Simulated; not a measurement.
KNi2S2

Level of theory: DFT, PBE, scalar-relativistic, collinear spin; plane waves to 420 eV with PAW datasets, Γ-centred 10×10×10 mesh, 0.05 eV Gaussian smearing; PAW files: the program's generated set soft_2.

```
K Ni S
1.0
    -1.91226    1.91226    6.30814
     1.91226   -1.91226    6.30814
     1.91226    1.91226   -6.30814
K Ni S
1 2 2
Direct
  0.00000 0.00000 0.00000
  0.75000 0.25000 0.50000
  0.25000 0.75000 0.50000
  0.34571 0.34571 0.00000
  0.65429 0.65429 0.00000
```

The chain of runs began from a cell as deposited in COD, expanded in volume.

The geometry is fixed. Moments are started on Ni in several ways. Signs follow the order of those atoms. q is the propagation vector of an order in a doubled cell, in units of this cell's reciprocal vectors; doubled cells take an equivalent mesh or are counted from a ferromagnetic run in the same cell, unless said otherwise. Energies count from the first row, the state in which the cell was relaxed.

The starts:
- ferromagnetic
- no spin polarisation
- antiferromagnetic in the cell, signs +-
- antiparallel, q = (0, 0, 1/2), signs ++--
- antiparallel, q = (0, 1/2, 0), signs ++--
- antiparallel, q = (1/2, 1/2, 1/2), signs ++--
- small parallel moments

Q: Which start ends lowest, and how far above it lies the solution without spin polarisation?

A: Lowest: antiparallel, q = (1/2, 1/2, 1/2), signs ++--. Without spin polarisation the energy is 3.2 meV/atom higher.

```json
{"start": "ferromagnetic", "largest typed moment (μB)": "2.00", "ΔE (meV/atom)": "0.0", "gap on the mesh (eV)": "metal", "P (GPa)": "0.0", "final spin moments (μB)": "Ni 0.40; S 0.08"}
{"start": "no spin polarisation", "largest typed moment (μB)": "0.00", "ΔE (meV/atom)": "1.3", "gap on the mesh (eV)": "metal", "P (GPa)": "-0.4", "final spin moments (μB)": "none"}
{"start": "antiferromagnetic in the cell, signs +-", "largest typed moment (μB)": "2.00", "ΔE (meV/atom)": "0.0", "gap on the mesh (eV)": "metal", "P (GPa)": "0.0", "final spin moments (μB)": "Ni -0.40; S -0.08"}
{"start": "antiparallel, q = (0, 0, 1/2), signs ++--", "largest typed moment (μB)": "2.00", "ΔE (meV/atom)": "0.0", "gap on the mesh (eV)": "metal", "P (GPa)": "0.0", "final spin moments (μB)": "Ni -0.40; S -0.08"}
{"start": "antiparallel, q = (0, 1/2, 0), signs ++--", "largest typed moment (μB)": "2.00", "ΔE (meV/atom)": "1.3", "gap on the mesh (eV)": "metal", "P (GPa)": "-0.4", "final spin moments (μB)": "none"}
{"start": "antiparallel, q = (1/2, 1/2, 1/2), signs ++--", "largest typed moment (μB)": "2.00", "ΔE (meV/atom)": "-1.9", "gap on the mesh (eV)": "metal", "P (GPa)": "0.2", "final spin moments (μB)": "Ni 0.50, -0.50; S 0.10, -0.10"}
{"start": "small parallel moments", "largest typed moment (μB)": "0.50", "ΔE (meV/atom)": "0.0", "gap on the mesh (eV)": "metal", "P (GPa)": "0.0", "final spin moments (μB)": "Ni 0.40; S 0.08"}
```

The moments vanished in: antiparallel, q = (0, 1/2, 0), signs ++--.

These starts lost their opposed signs and ended with parallel moments: antiferromagnetic in the cell, signs +-; antiparallel, q = (0, 0, 1/2), signs ++--.

The next distinct energy lies only 1.9 meV/atom above the lowest at one geometry; relaxing each state, or a finer mesh, could change the order.

One antiparallel order alone stands against the parallel one, so the ranking is far from complete.

The atoms aren't at rest in: antiparallel, q = (1/2, 1/2, 1/2), signs ++-- (forces up to 0.11 eV/Å), so relaxing would lower that row.

Only orders that fit these small cells were tried, so the real crystal's order may be another.

Site moments are of spin, integrated over atomic spheres.

Cost: 8 of the runs behind this (inputs of 5 to 10 atoms) took 4.1 s to 6.5 min of wall time each (median 84 s), on 4 threads of Arm Neoverse V2. Of these: PBE single point (6 runs, 5 to 10 atoms), 4.1 s to 6.5 min each; PBE cell relaxation (5 atoms), 2.2 min. Launch command: `dft run input.yaml --threads 4 --pin off --max-ram 7168MiB --backend cpu --events-out ev --progress --plain --runs-dir out`. Each time covers all that its run computed. The hosts were shared, so the times are rough. The program was a development build.
